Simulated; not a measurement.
## Which way does BaO + MgTe ⇌ BaTe + MgO run?

Plane-wave DFT with scalar-relativistic PAW potentials, cutoff 420 eV, Γ-centred meshes chosen by cell and gap, Gaussian smearing with energies taken to zero width. Every cell was relaxed (cell and atoms) in a run of its own, within the symmetry of its start. Functional: PBEsol.

Total energies hold large constants for each element; a whole number of eV per atom of each element is taken off below, which cancels in a balanced reaction.

| compound | lowest structure computed | structures tried | V (Å³/atom) | gap on mesh (eV) | E (eV per formula unit, common shift removed) |
| --- | --- | --- | --- | --- | --- |
| BaO | Fm-3m | 2 | 20.69 | 1.84 | -5.0888 |
| MgTe | P6_3/mmc | 4 | 25.79 | 0.83 | -1.2477 |
| BaTe | Fm-3m | 3 | 41.79 | 1.46 | -2.7094 |
| MgO | Fm-3m | 4 | 9.35 | 4.62 | -5.8714 |

Question: Work out the reaction energy at 0 K.

Answer: ΔE = E(BaTe) + E(MgO) − E(BaO) − E(MgTe) = -2.244 eV, or -217 kJ per mole of reaction (-561 meV/atom). The right side is lower: Ba takes Te and Mg takes O. Pauling's electronegativities (Ba 0.89, Mg 1.31; O 3.44, Te 2.1) would pair Ba with O, the most ionic bond; the result goes the other way, so matching of sizes, lattice energies or covalent bonding outweigh it. The smaller cation ends with the smaller anion, the pairing that gives the greater sum of ionic lattice energies, which go as 1/(r₊ + r₋). All four are computed as solids; where they are solids at ordinary conditions entropy changes little. A lower structure that wasn't tried would shift the value, and mixed crystals may lie lower than either side. This functional puts MgTe lowest in P6_3/mmc, which isn't its usual phase at room temperature.

Spin-orbit coupling is left out, which matters for the bands of heavy elements.

Timing: 4 timed runs behind this (PBEsol cell relaxation; inputs of 2 to 4 atoms) needed 8.3 to 22 s of wall time each, on 1 to 4 threads of various AMD EPYC, Arm Neoverse and Intel Xeon processors (where recorded). Launch command of the longest: `dft run input.yaml --threads 1 --pin off --max-ram 2560MiB --backend cpu --events-out ev --progress --plain --runs-dir out`. Some hosts were shared with other jobs. The program was a development build.
